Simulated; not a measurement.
The system is YC2.

```
Y C
1.0
    -1.83855    1.83855    3.09410
     1.83855   -1.83855    3.09410
     1.83855    1.83855   -3.09410
Y C
1 2
Direct
  0.00000 0.00000 0.00000
  0.60490 0.60490 0.00000
  0.39510 0.39510 0.00000
```

Base run:

```yaml
Program: an electronic-structure code
Functional: r2SCAN
Potentials_or_basis: built-in PAW
Cutoff: 500 eV
Density_cutoff: 2000 eV
k_mesh: 10 × 10 × 10
Occupations: fermi-dirac, width 0.05 eV
Spin: no spin polarisation
Hubbard_terms: Y d U = 6 eV
```

Its results: band gap on the k mesh none (metal or under the smearing width); pressure 6.4 GPa; largest force 0.089 eV/Å.

Question: The run is repeated on the same cell with these changes: hubbard terms from Y d U = 6 eV to Y d U = 5 eV. What comes out?

Answer: Band gap on the k mesh none (metal or under the smearing width); pressure 5.1 GPa; largest force 0.116 eV/Å.

Caveats: U without spin polarisation on a metal has little footing; the PAW data sets come from PBE, with cores solved anew for the run's functional, which leaves a small shift of forces and pressure; the U is typed as a test and isn't derived for this compound.

Not every run made on this cell is shown here.

Timing: of two timed runs behind this (r2SCAN+U band structure; inputs of 3 atoms), the shorter needed 7.5 s of wall time and the longer 8.2 s, on 2 threads of Arm Neoverse V2. The hosts were shared with other jobs. The program was a development build.
